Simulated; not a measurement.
A plane-wave DFT run (scalar-relativistic PAW potentials unless the input names others): input and command.

```yaml
crystal:
  lattice:
    - [1.595662021, 0.9212558974, 3.7886261134]
    - [-1.595662021, 0.9212558974, 3.7886261134]
    - [0.0, -1.8425117948, 3.7886261134]
  atoms:
    - { symbol: Mg, position: [0.0, 0.0, 0.0] }
    - { symbol: O, position: [0.4322913013, 0.4322913013, 0.4322913013] }
    - { symbol: O, position: [0.5677086987, 0.5677086987, 0.5677086987] }
basis:
  ecutwfc: 420
kpoints:
  mp_grids: { grid: [12, 12, 12] }
hamiltonian:
  xc: pbesol
scf:
  occupations: { method: gaussian, width: 0.02 }
  max_iter: 80
output:
  forces: true
  eigenvalues: true
  stress: true
```

```bash
dft run input.yaml --threads 1 --pin off --max-ram 1331MiB --backend cpu --events-out ev --progress --plain --runs-dir out
```

Problem. What is wrong with this input?

Solution. The program refuses it, because of a misspelt key (the key kpoints.mp_grid typed as mp_grids). With the key spelt rightly it is accepted.

Abridged log:
```
Error: YAML parse error: error: line 13 column 3: unknown field `mp_grids`, expected one of mp_grid, list, band_path, initial_grid, further_shifts
  --> <input>:13:3
   |
11 |   ecutwfc: 420
12 | kpoints:
13 |   mp_grids: { grid: [12, 12, 12] }
   |   ^ unknown field `mp_grids`, expected one of mp_grid, list, band_path, initial_grid, further_shifts
14 | hamiltonian:
15 |   xc: pbesol
   |
```